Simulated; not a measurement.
Debugging a relaxation of cell and ions of PdAu3, space group Pm-3m (Python API).

The script, `vcrelax_pdau3.py`:
```python
# -*- coding: utf-8 -*-
import dft as az
from ase import Atoms
from ase.neighborlist import neighbor_list
import matplotlib.pyplot as plt
import numpy as np

def edges_and_angles(cell):
    cell = np.asarray(cell)
    a, b, c = np.linalg.norm(cell, axis=1)
    cosines = cell[1] @ cell[2] / (b * c), cell[0] @ cell[2] / (a * c), cell[0] @ cell[1] / (a * b)
    return (a, b, c, *np.degrees(np.arccos(cosines)))

atoms = Atoms(
    ["Pd", "Au", "Au", "Au"],
    scaled_positions=[
        (0.0, 0.0, 0.0),
        (0.0, 0.5, 0.5),
        (0.5, 0.0, 0.5),
        (0.5, 0.5, 0.0),
    ],
    cell=[
        (4.07108259, 0.0, 0.0),
        (0.0, 4.07108259, 0.0),
        (0.0, 0.0, 4.07108259),
    ],
    pbc=True,
)
xtal = az.Crystal.from_ase(atoms)

base = (
    xtal.calculation()
    .functional(az.Functional.R2SCAN)
    .basis(550)
    .kpoints(length=20)
    .occupations("fermi_dirac", width=0.05)
    .relax(force_tolerance=0.05, max_steps=30, fmax=0.05, cell=True)
)
steps = []


def follow(event):
    if event["event"] != "relax_step":
        return
    row = event["data"]
    steps.append(row)
    print(f"step {row['step']:3d}  E = {row['lagrangian_ev']:.5f} eV  largest force component = {row['allowed_force_max_ev_ang']:.4f} eV/A  P = {row['pressure_gpa']:.3f} GPa")


outcome = base.session().plan(threads=1).execute(on_event=follow)
report = outcome.report

first, last = steps[0], steps[-1]
symbols = [site.symbol for site in outcome.lattice.sites]
print(f"energy gained {first['lagrangian_ev'] - last['lagrangian_ev']:.4f} eV in {len(steps) - 1} steps")
for label, vectors in (("before", first["cell_ang"]), ("after", outcome.lattice.cell_ang)):
    print(label, "a b c (A) {:.4f} {:.4f} {:.4f}  angles {:.2f} {:.2f} {:.2f}".format(*edges_and_angles(vectors)), f" V = {abs(np.linalg.det(vectors)):.3f} A^3")
print("final stress xx yy zz (GPa, compression positive):", np.round(np.diag(report["stress_gpa"]), 3) + 0.0)

print("relaxed fractional positions")
for site in outcome.lattice.sites:
    print(f"  {site.symbol:2s}", " ".join(f"{v % 1:8.5f}" for v in np.round(site.position_frac, 5)))

print("atom   start x y z (A)              end x y z (A)")
for symbol, a, b in zip(symbols, first["positions_ang"], last["positions_ang"]):
    print(f"{symbol:3s}", " ".join(f"{v:8.4f}" for v in a), "  ", " ".join(f"{v:8.4f}" for v in b))

final = Atoms(symbols, positions=last["positions_ang"], cell=outcome.lattice.cell_ang, pbc=True)
i, j, d = neighbor_list("ijd", final, 4.5)
print("neighbours within 1.15 times the shortest distance of each atom (A)")
for atom in range(len(final)):
    near = [m for m in np.argsort(d) if i[m] == atom]
    shell = [m for m in near if d[m] < 1.15 * d[near[0]]]
    print(f"{symbols[atom]}{atom} ({len(shell)}):", ", ".join(f"{symbols[j[m]]} {d[m]:.3f}" for m in shell))

fig, (top, bottom) = plt.subplots(2, 1, sharex=True, figsize=(4.5, 4))
top.plot([s["lagrangian_ev"] - last["lagrangian_ev"] for s in steps], "o-")
top.set_ylabel("E - E(final) (eV)")
bottom.semilogy([max(s["allowed_force_max_ev_ang"], 1e-6) for s in steps], "s-")
bottom.set(xlabel="step", ylabel="largest force (eV/A)")
fig.tight_layout()
fig.savefig("relax.png", dpi=100)

for key in ("converged", "n_iterations", "n_electrons", "n_kpoints", "n_pw", "n_symmetry_ops", "free_energy_ev", "fermi_energy_ev"):
    print(f"{key:18s} {report[key]}")
```

```console
$ python vcrelax_pdau3.py
Traceback (most recent call last):
  File "vcrelax_pdau3.py", line 37, in <module>
    .relax(force_tolerance=0.05, max_steps=30, fmax=0.05, cell=True)
     ~~~~~^^^^^^^^^^^^^^^^^^^^^^^^^^^^^^^^^^^^^^^^^^^^^^^^^^^^^^^^^^
TypeError: RelaxStep.relax() got an unexpected keyword argument 'fmax'
```

Why does it end like this?

The fault: the step has no keyword fmax; its name for that setting is force_tolerance, and without it the default holds. The change:

```diff
--- before
+++ after
@@ -36,3 +36,3 @@
     .occupations("fermi_dirac", width=0.05)
-    .relax(force_tolerance=0.05, max_steps=30, fmax=0.05, cell=True)
+    .relax(force_tolerance=0.05, max_steps=30, cell=True)
 )
```

After the fix:

```console
$ python vcrelax_pdau3.py
step   1  E = -46476.69795 eV  largest force component = 0.0000 eV/A  P = -0.890 GPa
step   2  E = -46476.69548 eV  largest force component = 0.0000 eV/A  P = 1.800 GPa
step   3  E = -46476.69912 eV  largest force component = 0.0000 eV/A  P = -0.023 GPa
step   4  E = -46476.69897 eV  largest force component = 0.0000 eV/A  P = -0.024 GPa
energy gained 0.0010 eV in 3 steps
before a b c (A) 4.0711 4.0711 4.0711  angles 90.00 90.00 90.00  V = 67.473 A^3
after a b c (A) 4.0638 4.0638 4.0638  angles 90.00 90.00 90.00  V = 67.113 A^3
final stress xx yy zz (GPa, compression positive): [-0.024 -0.024 -0.024]
relaxed fractional positions
  Pd  0.00000  0.00000  0.00000
  Au  0.00000  0.50000  0.50000
  Au  0.50000  0.00000  0.50000
  Au  0.50000  0.50000  0.00000
atom   start x y z (A)              end x y z (A)
Pd    0.0000   0.0000   0.0000     -0.0000  -0.0000   0.0000
Au    0.0000   2.0355   2.0355      0.0000   2.0319   2.0319
Au    2.0355   0.0000   2.0355      2.0319   0.0000   2.0319
Au    2.0355   2.0355   0.0000      2.0319   2.0319  -0.0000
neighbours within 1.15 times the shortest distance of each atom (A)
Pd0 (12): Au 2.874, Au 2.874, Au 2.874, Au 2.874, Au 2.874, Au 2.874, Au 2.874, Au 2.874, Au 2.874, Au 2.874, Au 2.874, Au 2.874
Au1 (12): Pd 2.874, Pd 2.874, Au 2.874, Au 2.874, Au 2.874, Pd 2.874, Au 2.874, Au 2.874, Au 2.874, Au 2.874, Pd 2.874, Au 2.874
Au2 (12): Pd 2.874, Pd 2.874, Au 2.874, Au 2.874, Au 2.874, Au 2.874, Pd 2.874, Au 2.874, Pd 2.874, Au 2.874, Au 2.874, Au 2.874
Au3 (12): Pd 2.874, Au 2.874, Au 2.874, Au 2.874, Au 2.874, Au 2.874, Au 2.874, Au 2.874, Pd 2.874, Au 2.874, Pd 2.874, Pd 2.874
converged          True
n_iterations       4
n_electrons        75.0
n_kpoints          10
n_pw               1935
n_symmetry_ops     48
free_energy_ev     -46476.6989677377
fermi_energy_ev    19.78335138373416
```

Notes:
- Absolute energies stand on the zero of these potentials, so only differences at equal settings mean something. A total without «per atom» is that of the cell as typed.
- Forces vanish by symmetry, so the ions can't move, and the end may be a saddle.
- The mesh is modest for a metal, so energies can be off by several to tens of meV an atom and pressures by half a GPa or more; differences at equal mesh fare better.
- Only differences from the Fermi energy are physical; the zero of the scale is a convention.
- Energies along a relaxation are free energies. Rows at an unchanged volume are solved on a plane-wave basis chosen afresh for that cell, so the energy jumps there and such rows are no steps of the walk.
- Spin-orbit coupling, which matters for elements this heavy, is left out.
- The structure comes from a database of computed cells and needn't be a stable or known phase.
- Hardware and time: 16 s on 1 thread of Arm Neoverse V2, with other jobs on the host, peak memory 0.62 GiB.

(A comment or docstring line of the script was reworded after the run, the code is as it ran; lines on the test bed's own set-up are left out of the output.)
